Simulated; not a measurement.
**Ga2AsP: the effect of functional**

Ga2AsP:

```xyz
4
Lattice="1.9386 1.1192 6.3305 -1.9386 1.1192 6.3305 0.0000 -2.2384 6.3305" Properties=species:S:1:pos:R:3 pbc="T T T"
As    0.0000    0.0000   16.6189
Ga    0.0000    0.0000    9.4485
Ga    0.0000    0.0000    0.0464
P     0.0000    0.0000    7.1215
```

The cell comes from a database or a generator and needn't be the stable form of this composition.

The cell isn't the ideal one: volume scaled by 0.96.

Alike in all runs:

| Quantity | Value |
| --- | --- |
| Program | unnamed code |
| Task | single point |
| Potentials or basis | built-in PAW |
| k mesh | 8 × 8 × 8 |
| Occupations | fermi-dirac, width 0.05 eV |
| Spin | no spin polarisation |

```tsv
functional	cutoff	gap on the mesh (eV)	pressure (GPa)	largest force (eV/Å)
LDA	420 eV (not typed: the program's choice for these potentials)	1.08	0.6	0.04
PBEsol	420 eV (not typed: the program's choice for these potentials)	?	?	?
r2SCAN	500 eV (not typed: the program's choice for these potentials)	1.63	3.6	0.05
```

Problem. What does the run with functional PBEsol give?

Solution. gap on the mesh 1.18 eV; pressure 2.9 GPa; largest force 0.06 eV/Å.

Caveats: the PAW data sets come from PBE, with cores solved anew for the run's functional, which leaves a small shift of forces and pressure.

A k mesh can miss the band edges.

Wall-clock times with 4 atoms in the input: PBEsol single point, 7.9 s; LDA single point, 13 s; r2SCAN single point, 17 s. They ran on one thread of Intel Xeon at 2.3 GHz. Launch command: `dft run input.yaml --threads 1 --pin off --max-ram 3584MiB --backend cpu --events-out ev --progress --plain --runs-dir out`. This isn't a like-for-like benchmark. The hosts were shared, and the program was a development build.
